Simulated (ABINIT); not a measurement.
The system is TlBr.

```
Tl Br
1.0
     3.98000    0.00000    0.00000
     0.00000    3.98000    0.00000
     0.00000    0.00000    3.98000
Tl Br
1 1
Direct
  0.00000 0.00000 0.00000
  0.50000 0.50000 0.50000
```

Base run:

```yaml
Program: ABINIT 10.8.3 (patched build)
Functional: PBEsol
Potentials_or_basis: PseudoDojo NC SR PBEsol v0.4.1 standard
Cutoff: 844 eV
k_mesh: 7 × 7 × 7
Occupations: fermi-dirac, width 0.05 eV
Spin: no spin polarisation
```

Its results: band gap on the k mesh 2.19 eV, direct.

Q: The run is repeated on the same cell with these changes: functional from PBEsol to TB-mBJ; potentials or basis from PseudoDojo NC SR PBEsol v0.4.1 standard to JTH PAW LDA v2.0; cutoff from 844 eV to 707 eV. What comes out?

A: Band gap on the k mesh 2.97 eV, direct.

Caveats: spin-orbit coupling is left out, which as a rule narrows the gap of such compounds by several tenths of an eV; an odd mesh through Γ misses points on the zone boundary, where band edges often lie (some runs); the constant c of TB-mBJ comes from the pseudo density here, which moves gaps by up to 0.3 eV between sets of potentials (some runs); the mesh misses the band edges, which the band path finds closer together (some runs).

Wall times with 2 atoms in the input: PBEsol single point, 8.5 s; TB-mBJ band structure, 2.2 min. They ran on 4 MPI ranks of Intel Xeon Platinum 8488C (Sapphire Rapids). Launch command: `mpirun --bind-to none -np 4 abinit run.abi > log 2>&1`. This isn't a like-for-like benchmark. The hosts were shared with other jobs.
